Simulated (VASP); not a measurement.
# MgCd: equation of state with PBE

Crystal: MgCd.

```
Cd Mg
1.0
     0.00000    2.96791    2.96791
     2.96791    0.00000    2.96791
     2.96791    2.96791    0.00000
Cd Mg
1 1
Direct
  0.00000 0.00000 0.00000
  0.50000 0.50000 0.50000
```

The cell comes from a database or a generator and needn't be the stable form of this composition.

| Property | Result |
| --- | --- |
| Program | VASP 6.6.1 |
| Task | equation of state |
| Functional | PBE |
| Potentials or basis | VASP PAW PBE potentials, release 64 (Cd, Mg) |
| Cutoff | 520 eV |
| k mesh | 8 × 8 × 8 |
| Occupations | fermi-dirac, width 0.05 eV |
| Spin | no spin polarisation |
| Further INCAR settings | ALGO = Normal; EDIFF = 1e-07; NBANDS = 14 |

```json
{
 "Equilibrium volume": "25.90 Å³/atom",
 "Bulk modulus": "29 GPa",
 "Pressure derivative of the bulk modulus": "4.6"
}
```

Energy against volume, from the lowest point:
```csv
volume (Å³/atom),energy (meV/atom)
24.574,6.63
25.097,2.20
25.620,0.07
26.143,0.00
26.666,1.78
27.188,5.20
27.711,10.10
```

All runs of the series together: 110 s on 1 thread of Intel(R) Xeon(R) Platinum 8375C CPU @ 2.90GHz (Ice Lake), on a shared host.
